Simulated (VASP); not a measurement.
# LiTaO3 (R3c) in VASP: a series of runs

Runs on LiTaO3. Level: PBE. Tasks: single point.

All numbers are computed with VASP 6.6.1; they aren't measurements. Logs are shortened: lines on timing, memory, paths and dates and some standing lists are left out, and cuts for length are marked.

### 1 The cell of the first run

It takes space group R3c (No. 161, trigonal). Conventional cell: a = 5.154 Å, b = 5.154 Å, c = 13.783 Å, α = 90.00°, β = 90.00°, γ = 120.00°. Within 2.5 Å of Ta (site symmetry 3) lie 6 O at 1.91 to 2.07 Å. Within 2.5 Å of O (site symmetry 1) lie 2 Ta at 1.91 to 2.07 Å and 2 Li at 2.04 to 2.31 Å. Li (site symmetry 3) has 6 O at 2.04 to 2.31 Å within 2.7 Å.

### 2 Single point, PBE

INCAR

```
SYSTEM = LiTaO3
  PREC = Accurate
  ENCUT = 520
  EDIFF = 1E-7
  ISMEAR = 0
  SIGMA = 0.01
  LREAL = .FALSE.
  LASPH = .TRUE.
  NELM = 100
  ALGO = Normal
  ISIF = 2
  LWAVE = .FALSE.
  LCHARG = .TRUE.
  GGA = PE
  LELF = .TRUE.
  LVHAR = .TRUE.
  NBANDS = 43
```

KPOINTS

```
Automatic mesh
0
G
  6 6 6
  0 0 0
```

POSCAR

```
LiTaO3
1.0
    2.5770000000      1.4878316437      4.5943333333
   -2.5770000000      1.4878316437      4.5943333333
    0.0000000000     -2.9756632874      4.5943333333
Ta O Li
2 6 2
Direct
    0.4991000000      0.4991000000      0.4991000000
    0.9991000000      0.9991000000      0.9991000000
    0.1363000000      0.7735700000      0.3807300000
    0.7735700000      0.3807300000      0.1363000000
    0.3807300000      0.1363000000      0.7735700000
    0.8807300000      0.2735700000      0.6363000000
    0.6363000000      0.8807300000      0.2735700000
    0.2735700000      0.6363000000      0.8807300000
    0.2192000000      0.2192000000      0.2192000000
    0.7192000000      0.7192000000      0.7192000000
```

Potentials or basis: VASP PAW PBE potentials, release 64 (Ta_pv, O, Li_sv).

Started as:

```
cat potpaw_PBE.64/Ta_pv/POTCAR potpaw_PBE.64/O/POTCAR potpaw_PBE.64/Li_sv/POTCAR > POTCAR
mpirun -np 1 vasp_std > vasp.out
```

OUTCAR:

```text
SYSTEM = LiTaO3
   PREC = Accurate
   ENCUT = 520
   EDIFF = 1E-7
   ISMEAR = 0
   LREAL = .FALSE.
   LASPH = .TRUE.
   NELM = 100
   ISIF = 2
   GGA = PE

 ion  position               nearest neighbor table
   1  0.499  0.499  0.499-   5 1.91   4 1.91   3 1.91   7 2.07   8 2.07   6 2.07  10 3.03   9 3.07
                             9 3.07   9 3.07
   2  0.999  0.999  0.999-   7 1.91   6 1.91   8 1.91   5 2.07   3 2.07   4 2.07   9 3.03  10 3.07
                            10 3.07  10 3.07
   3  0.136  0.774  0.381-   1 1.91  10 2.04   2 2.07
   4  0.774  0.381  0.136-   1 1.91  10 2.04   2 2.07
   5  0.381  0.136  0.774-   1 1.91  10 2.04   2 2.07
   6  0.881  0.274  0.636-   2 1.91   9 2.04   1 2.07
   7  0.636  0.881  0.274-   2 1.91   9 2.04   1 2.07
   8  0.274  0.636  0.881-   2 1.91   9 2.04   1 2.07
   9  0.219  0.219  0.219-   8 2.04   6 2.04   7 2.04   2 3.03   1 3.07   1 3.07   1 3.07
  10  0.719  0.719  0.719-   3 2.04   4 2.04   5 2.04   1 3.03   2 3.07   2 3.07   2 3.07

  LATTYP: Found a trigonal (rhomboedric) cell.
 ALAT       =     5.4737985693
 COS(alpha) =     0.5567168643

  Lattice vectors:

 A1 = (   2.5770000000,   1.4878316437,   4.5943333333)
 A2 = (  -2.5770000000,   1.4878316437,   4.5943333333)
 A3 = (   0.0000000000,  -2.9756632874,   4.5943333333)

Analysis of symmetry for initial positions (statically):
=====================================================================
 Subroutine PRICEL returns:
 Original cell was already a primitive cell.

 Routine SETGRP: Setting up the symmetry group for a
 trigonal (rhombohedral) supercell.

 Subroutine GETGRP returns: Found  6 space group operations
 (whereof  3 operations were pure point group operations)
 out of a pool of 12 trial point group operations.

The static configuration has the point symmetry C_3 .
 The point group associated with its full space group is C_3v.

Analysis of symmetry for dynamics (positions and initial velocities):
=====================================================================
 Subroutine PRICEL returns:
 Original cell was already a primitive cell.

 Routine SETGRP: Setting up the symmetry group for a
 trigonal (rhombohedral) supercell.

 Subroutine GETGRP returns: Found  6 space group operations
 (whereof  3 operations were pure point group operations)
 out of a pool of 12 trial point group operations.

The dynamic configuration has the point symmetry C_3 .
 The point group associated with its full space group is C_3v.

 Subroutine INISYM returns: Found  6 space group operations
 (whereof  3 operations are pure point group operations),
 and found     1 'primitive' translations

----------------------------------------------------------------------------------------

                                     Primitive cell

  volume of cell :     105.6920

  direct lattice vectors                    reciprocal lattice vectors
     2.577000000  1.487831644  4.594333333     0.194024059  0.112019843  0.072553145
    -2.577000000  1.487831644  4.594333333    -0.194024059  0.112019843  0.072553145
     0.000000000 -2.975663287  4.594333333     0.000000000 -0.224039685  0.072553145

  length of vectors
     5.473798569  5.473798569  5.473798569     0.235494670  0.235494670  0.235494670

  position of ions in fractional coordinates (direct lattice)
     0.499100000  0.499100000  0.499100000
     0.999100000  0.999100000  0.999100000
     0.136300000  0.773570000  0.380730000
     0.773570000  0.380730000  0.136300000
     0.380730000  0.136300000  0.773570000
     0.880730000  0.273570000  0.636300000
     0.636300000  0.880730000  0.273570000
     0.273570000  0.636300000  0.880730000
     0.219200000  0.219200000  0.219200000
     0.719200000  0.719200000  0.719200000

  ion indices of the primitive-cell ions
   primitive index   ion index
                 1           1
                 2           2
                 3           3
                 4           4
                 5           5
                 6           6
                 7           7
                 8           8
                 9           9
                10          10

----------------------------------------------------------------------------------------

 KPOINTS: Automatic mesh

Automatic generation of k-mesh.
 Grid dimensions read from file:
 generate k-points for:    6    6    6

 Generating k-lattice:

  Cartesian coordinates                     Fractional coordinates (reciprocal lattice)
     0.032337343  0.018669974  0.012092191     0.166666667  0.000000000 -0.000000000
    -0.032337343  0.018669974  0.012092191     0.000000000  0.166666667 -0.000000000
     0.000000000 -0.037339948  0.012092191    -0.000000000 -0.000000000  0.166666667

  Length of vectors
     0.039249112  0.039249112  0.039249112

  Shift w.r.t. Gamma in fractional coordinates (k-lattice)
     0.000000000  0.000000000  0.000000000

 Subroutine IBZKPT returns following result:
 ===========================================

 Found     32 irreducible k-points:

 Following reciprocal coordinates:
            Coordinates               Weight
  0.000000  0.000000  0.000000      1.000000
  0.166667  0.000000 -0.000000      6.000000
  0.333333  0.000000 -0.000000      6.000000
  0.500000  0.000000  0.000000      3.000000
  0.166667  0.166667 -0.000000      6.000000
  0.333333  0.166667  0.000000     12.000000
[... 16 lines left out ...]
  0.500000  0.500000  0.166667      6.000000
 -0.333333  0.500000  0.166667     12.000000
 [... further k-points ...]
   k-points           NKPTS =     32   k-points in BZ     NKDIM =     32   number of bands    NBANDS=     43
   number of dos      NEDOS =    301   number of ions     NIONS =     10
   total plane-waves  NPLWV =  74088
   dimension x,y,z NGX =    42 NGY =   42 NGZ =   42
   dimension x,y,z NGXF=    84 NGYF=   84 NGZF=   84
   ions per type =               2   6   2
   NGX,Y,Z   is equivalent  to a cutoff of  12.76, 12.76, 12.76 a.u.
   NGXF,Y,Z  is equivalent  to a cutoff of  25.51, 25.51, 25.51 a.u.
 SYSTEM =  LiTaO3
   PREC   = accura    normal or accurate (medium, high low for compatibility)
   ISTART =      0    job   : 0-new  1-cont  2-samecut
   ICHARG =      2    charge: 1-file 2-atom 10-const
   ISPIN  =      1    spin polarized calculation?
   LNONCOLLINEAR =      F non collinear calculations
   LSORBIT =      F    spin-orbit coupling
   LASPH  =      T    aspherical Exc in radial PAW
   ENCUT  =  520.0 eV  38.22 Ry    6.18 a.u.  10.18 10.18 10.18*2*pi/ulx,y,z
   NELM   =    100;   NELMIN=  2; NELMDL= -5     # of ELM steps
   EDIFF  = 0.1E-06   stopping-criterion for ELM
   LREAL  =      F    real-space projection
   EDIFFG = 0.1E-05   stopping-criterion for IOM
   NSW    =      0    number of steps for IOM
   IBRION =     -1    ionic relax: 0-MD 1-quasi-New 2-CG
   NFREE  =      0    steps in history (QN), initial steepest desc. (CG)
   ISIF   =      2    stress and relaxation
   ISYM   =      2    0-nonsym 1-usesym 2-fastsym
   POTIM  = 0.5000    time-step for ionic-motion
   TEBEG  =    0.0;   TEEND  =   0.0 temperature during run
   PSTRESS=    0.0 pullay stress
   NELECT =      64.0000    total number of electrons
   NUPDOWN=      -1.0000    fix difference up-down
   EMIN   =  10.00;   EMAX   =-10.00  energy-range for DOS
   EFERMI =   0.00;   METHOD = LEGACY
   ISMEAR =     0;   SIGMA  =   0.01  broadening in eV -4-tet -1-fermi 0-gaus
   EFERMI_NEDOS =   21; number of points for ismear=-14 and -15
   IALGO  =     38    algorithm
   IMIX   =      4    mixing-type and parameters
     AMIX     =   0.40;   BMIX     =  1.00
     AMIX_MAG =   1.60;   BMIX_MAG =  1.00
  volume/ion in A,a.u.               =      10.57        71.32
  Fermi-wavevector in a.u.,A,eV,Ry     =   1.385014  2.617297 26.099564  1.918264
  Thomas-Fermi vector in A             =   2.509464
   LORBIT       =      0    0 simple, 1 ext, 2 COOP (PROOUT), +10 PAW based schemes
   GGA     = PE    functional components
   LHFCALC =     F    Hartree Fock is set to
   AEXX    =    0.0000 exact exchange contribution
   IVDW    =     0    specifies the selected vdW correction
   LEPSILON=     F    determine dielectric tensor
   LRPA    =     F    only Hartree local field effects (RPA)
 non-spin polarized calculation
 Gauss-broadening in eV      SIGMA  =   0.01
  energy-cutoff  :      520.00
  volume of cell :      105.69
 maximum number of plane-waves:      2886
 NGX is ok and might be reduce to    42
   NGX = 21   NGY = 21   NGZ = 21

 number of electron      64.0000000 magnetization

 Free energy of the ion-electron system (eV)
  ---------------------------------------------------
  ext. energy  EPLUGINS =         0.00000000
  ---------------------------------------------------
  free energy    TOTEN  =       -84.32841516 eV

  energy without entropy =      -84.32841516  energy(sigma->0) =      -84.32841516

 E-fermi :   1.9228     XC(G=0): -10.8619

 val. band max:        1.7684494133   @ k =   0.1667   0.1667   0.1667
 cond. band min:       5.6395789587   @ k =   0.0000   0.0000   0.0000
 fundamental gap:      3.8711295454
 Fermi energy:         1.9227986968

 k-point     1 :       0.0000    0.0000    0.0000
  band No.  band energies     occupation
      1     -40.9250      2.00000
      2     -40.9225      2.00000
      3     -31.8896      2.00000
      4     -31.8896      2.00000
      5     -31.8587      2.00000
      6     -31.7752      2.00000
[... 35 lines left out ...]
     42      12.2157      0.00000
     43      13.2727      0.00000

 k-point     2 :       0.1667    0.0000   -0.0000
  band No.  band energies     occupation
      1     -40.9249      2.00000
      2     -40.9226      2.00000
      3     -31.8829      2.00000
      4     -31.8822      2.00000
      5     -31.8495      2.00000
      6     -31.7837      2.00000
[... 35 lines left out ...]
     42      12.4661      0.00000
     43      13.1227      0.00000

 k-point     3 :       0.3333    0.0000   -0.0000
  band No.  band energies     occupation
      1     -40.9245      2.00000
      2     -40.9231      2.00000
      3     -31.8639      2.00000
      4     -31.8618      2.00000
      5     -31.8248      2.00000
      6     -31.8063      2.00000
[... 35 lines left out ...]
     42      12.5900      0.00000
     43      12.8420      0.00000

 k-point     4 :       0.5000    0.0000    0.0000
  band No.  band energies     occupation
      1     -40.9238      2.00000
      2     -40.9238      2.00000
      3     -31.8360      2.00000
      4     -31.8360      2.00000
      5     -31.8335      2.00000
      6     -31.8335      2.00000
[... 863 lines left out ...]
     42      12.1059      0.00000
     43      12.4090      0.00000

 k-point    23 :       0.5000    0.5000    0.1667
  band No.  band energies     occupation
      1     -40.9242      2.00000
      2     -40.9234      2.00000
      3     -31.8887      2.00000
      4     -31.8857      2.00000
      5     -31.8698      2.00000
      6     -31.7780      2.00000
[... 35 lines left out ...]
     42      12.0301      0.00000
     43      12.2145      0.00000

 k-point    24 :      -0.3333    0.5000    0.1667
  band No.  band energies     occupation
      1     -40.9240      2.00000
      2     -40.9236      2.00000
      3     -31.8942      2.00000
      4     -31.8921      2.00000
      5     -31.8530      2.00000
      6     -31.7924      2.00000
[... 35 lines left out ...]
     42      11.9378      0.00000
     43      12.5133      0.00000

 [... further k-points ...]
[... 5 lines left out ...]
  --------------------------------------------------------------------------------------
  -------------------------------------------------------------------------------------
  Total        3.9630797      3.9630797      3.8604047      0.0000000     -0.0000000      0.0000000
  in kB       60.0760573     60.0760573     58.5196140      0.0000000     -0.0000000      0.0000000
  external PRESSURE =      59.5572428 kB  Pullay stress =       0.0000000 kB

 VOLUME and BASIS-vectors are now :
 -----------------------------------------------------------------------------
  energy-cutoff  :      520.00
  volume of cell :      105.69
      direct lattice vectors                 reciprocal lattice vectors
     2.577000000  1.487831644  4.594333333     0.194024059  0.112019843  0.072553145
    -2.577000000  1.487831644  4.594333333    -0.194024059  0.112019843  0.072553145
     0.000000000 -2.975663287  4.594333333     0.000000000 -0.224039685  0.072553145

 POSITION                                       TOTAL-FORCE (eV/Angst)
 -----------------------------------------------------------------------------------
      0.00000      0.00000      6.87910         0.000000     -0.000000      0.265887
      0.00000      0.00000     13.77060         0.000000     -0.000000      0.265887
     -1.64224      0.22081      5.92945        -0.248011     -0.128008     -0.071525
      1.01235      1.31182      5.92945         0.013147      0.278788     -0.071525
      0.62990     -1.53263      5.92945         0.234864     -0.150779     -0.071525
      1.56465     -0.17601      8.22661        -0.013147      0.278788     -0.071525
     -0.62990      1.44303      8.22661        -0.234864     -0.150779     -0.071525
     -0.93476     -1.26702      8.22661         0.248011     -0.128008     -0.071525
      0.00000      0.00000      3.02123         0.000000     -0.000000     -0.051312
      0.00000      0.00000      9.91273         0.000000     -0.000000     -0.051312
 -----------------------------------------------------------------------------------
    total drift:                               -0.000000      0.000000     -0.000986

  FREE ENERGIE OF THE ION-ELECTRON SYSTEM (eV)
  ---------------------------------------------------
  free  energy   TOTEN  =       -84.3284151566 eV

  energy  without entropy=      -84.3284151566  energy(sigma->0) =      -84.32841516
```

Run time: 3.9 min. Hardware: 1 thread of Intel Xeon 6975P-C, shared host; peak memory 0.32 GiB.

Results:

| Quantity | Value |
| --- | --- |
| Free energy | -84.3284 eV |
| Largest force | 0.288 eV/Å |
| Band gap on the k mesh | 3.87 eV, indirect (least direct gap 3.89 eV) |

Forces on the atoms (eV/Å):
```
Ta   0.000  0.000  0.266
Ta   0.000  0.000  0.266
O   -0.248 -0.128 -0.072
O    0.013  0.279 -0.072
O    0.235 -0.151 -0.072
O   -0.013  0.279 -0.072
O   -0.235 -0.151 -0.072
O    0.248 -0.128 -0.072
Li   0.000  0.000 -0.051
Li   0.000  0.000 -0.051
```

Caveat: the cutoff is under 1.25 times the usual one of these potentials, so pressure, stress and relaxed cells hold a basis-set (Pulay) error; spin-orbit coupling is left out, which moves the levels of the heavy elements.

### 3 Single point, PBE

This run uses another cell than the first one, of 10.78 Å³/atom, 1.020 times its volume.

INCAR

```
PREC = Accurate ; ENCUT = 520
EDIFF = 1E-6 ; ISMEAR = 0
SIGMA = 0.01 ; LREAL = F
LASPH = T ; NELM = 100
ALGO = Normal ; ISIF = 2
LWAVE = F ; LCHARG = F
GGA = PE ; NBANDS = 43
```

KPOINTS

```
regular mesh
0
Gamma
  6 6 6
```

Changes to POSCAR since step 2:

```diff
@@ -2,5 +2,5 @@
 1.0
-    2.5770000000      1.4878316437      4.5943333333
-   -2.5770000000      1.4878316437      4.5943333333
-    0.0000000000     -2.9756632874      4.5943333333
+    2.5940667225      1.4976851206      4.6247602686
+   -2.5940667225      1.4976851206      4.6247602686
+    0.0000000000     -2.9953702411      4.6247602686
 Ta O Li
```

Potentials or basis: VASP PAW PBE potentials, release 64 (Ta_pv, O, Li_sv).

Started as:

```
cat potpaw_PBE.64/Ta_pv/POTCAR potpaw_PBE.64/O/POTCAR potpaw_PBE.64/Li_sv/POTCAR > POTCAR
mpirun -np 1 vasp_std > vasp.out
```

It took 3.8 min on 1 thread of Intel Xeon 6975P-C, shared host; peak memory 0.32 GiB.

Results (log left out):

```yaml
Free_energy: -84.3792 eV
Largest_force: 0.138 eV/Å
Band_gap_on_the_k_mesh: 3.78 eV, indirect (least direct gap 3.80 eV)
```

Forces on the atoms (eV/Å):
```
Ta   0.000  0.000  0.138
Ta   0.000  0.000  0.138
O   -0.034 -0.040 -0.030
O   -0.018  0.050 -0.030
O    0.052 -0.009 -0.030
O    0.018  0.050 -0.030
O   -0.052 -0.009 -0.030
O    0.034 -0.040 -0.030
Li   0.000  0.000 -0.047
Li   0.000  0.000 -0.047
```

Levels at points of the mesh, in eV from the valence-band top:
```tsv
k point	band 30	band 31	band 32	band 33	band 34	band 35
(0.00, 0.00, 0.00)	-0.37	-0.02	-0.02	3.78	3.78	4.12
(0.50, 0.00, 0.00)	-0.35	-0.24	-0.24	4.55	4.55	5.20
(0.50, 0.50, 0.00)	-0.57	-0.44	-0.25	3.84	4.47	5.04
(0.50, 0.50, 0.50)	-0.29	-0.29	-0.29	5.11	5.11	5.38
```

Caveat: the cutoff is under 1.25 times the usual one of these potentials, so pressure, stress and relaxed cells hold a basis-set (Pulay) error; spin-orbit coupling is left out, which moves the levels of the heavy elements. A k mesh can miss the band edges.
